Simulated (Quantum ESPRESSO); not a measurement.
## GaIr under changes of volume

One of the cells (13.554 Å³/atom); the others are scaled copies at fixed shape and fractional positions:

```
CELL_PARAMETERS angstrom
3.00400 0.00000 0.00000
0.00000 3.00400 0.00000
0.00000 0.00000 3.00400
ATOMIC_POSITIONS crystal
Ir 0.50000 0.50000 0.50000
Ga 0.00000 0.00000 0.00000
```

* Program: Quantum ESPRESSO 7.5
* Functional: PBE
* Potentials or basis: SSSP 1.3 efficiency PBE
* Cutoff: 952 eV
* Density cutoff: 7619 eV
* k mesh: 9 × 9 × 9
* Occupations: fermi-dirac, width 0.05 eV
* Spin: no spin polarisation

```csv
volume (Å³/atom),energy over the lowest point (meV/atom),pressure (GPa)
12.741,142.95,32.5
13.012,93.44,25.2
13.283,55.74,18.6
13.554,28.64,12.7
13.825,?,?
14.096,1.72,2.8
14.367,0.00,-1.4
```

Task: What does the run at 13.825 Å³/atom give?

Result: Energy over the lowest point 10.97 meV/atom; pressure 7.5 GPa.

Worked out: A Birch-Murnaghan fit of order 3 (a polynomial in V^(-2/3)) to the other rows has its minimum at 14.30 Å³/atom with B0 = V·E''(V) = 216 GPa and B' = 4.9. It gives 10.96 meV/atom at 13.825 Å³/atom, against the run's 10.97, and -dE/dV = 7.9 GPa, against 7.5.

Energies are extrapolated to zero smearing.

Time and hardware: 7 timed runs behind this (PBE single point; inputs of 2 atoms) took 38 to 69 s of wall time each (median 53 s), on one thread of Arm Neoverse V1. Launch command: `OMP_NUM_THREADS=1 pw.x -in pw.in > pw.out`. The hosts were shared with other jobs, which can slow a run.
